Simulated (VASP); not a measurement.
CaMn2P2:

```
Mn Ca P
1.0
     3.79455    0.00000    0.00000
    -1.89728    3.28618    0.00000
     0.00000    0.00000    6.78174
Mn Ca P
2 1 2
Direct
  0.66667 0.33333 0.38335
  0.33333 0.66667 0.61665
  0.00000 0.00000 0.00000
  0.33333 0.66667 0.28199
  0.66667 0.33333 0.71801
```

The cell is a database's computed one.

Base run:

```yaml
Program: VASP 6.6.1
Functional: PBEsol
Potentials_or_basis: VASP PAW PBE potentials, release 64 (Mn_pv, Ca_sv, P)
Cutoff: 520 eV
k_mesh: 6 × 6 × 3
Occupations: fermi-dirac, width 0.05 eV
Spin: collinear spin, ferromagnetic start
Starting_moments: "[5.5, 5.5, 0.0, 0.0, 0.0] μB"
```

Its results: band gap on the k mesh none (metal or under the smearing width); pressure -4.9 GPa; net moment 3.75 μB per cell; site moments Mn +1.92; Ca -0.01; P -0.09 μB; largest force 0.315 eV/Å.

**Question.** After a change of settings the same cell gave: band gap on the k mesh none (metal or under the smearing width); pressure -0.7 GPa; net moment 0.00 μB per cell; site moments Mn -2.46, +2.46; Ca -0.00; P +0.04, -0.04 μB; largest force 0.292 eV/Å. Which change was it?
A. moments at the start from [5.5, 5.5, 0.0, 0.0, 0.0] to [4.0, 4.0, 0.0, 0.0, 0.0]
B. further incar settings from ALGO = Normal; EDIFF = 1e-06 to ALGO = Normal; EDIFF = 1e-06; ISYM = 0; AMIX = 0.2; BMIX = 0.0001; other keys from none to AMIX = 0.2; BMIX = 0.0001; AMIX_MAG = 0.8; BMIX_MAG = 0.0001; ISYM = 0
C. spin from collinear spin, ferromagnetic start to collinear spin, random start; moments at the start from [5.5, 5.5, 0.0, 0.0, 0.0] to [-1.98, 1.29, 0.0, 0.0, 0.0]

**Answer.** C.

Caveats: the PAW data sets were made with another functional, which shifts forces and pressure a little; the moment fell far below its start of 5.5 μB, so a state of higher moment may lie lower in energy (some runs).

Cost: 8 timed runs behind this (PBEsol single point; inputs of 5 atoms) took 35 s to 5.2 min of wall time each (median 87 s), on one MPI rank of AMD EPYC 7R13 (Zen 3). Launch command: `mpirun -np 1 vasp_std > vasp.out`. The hosts were shared, so the times are rough.
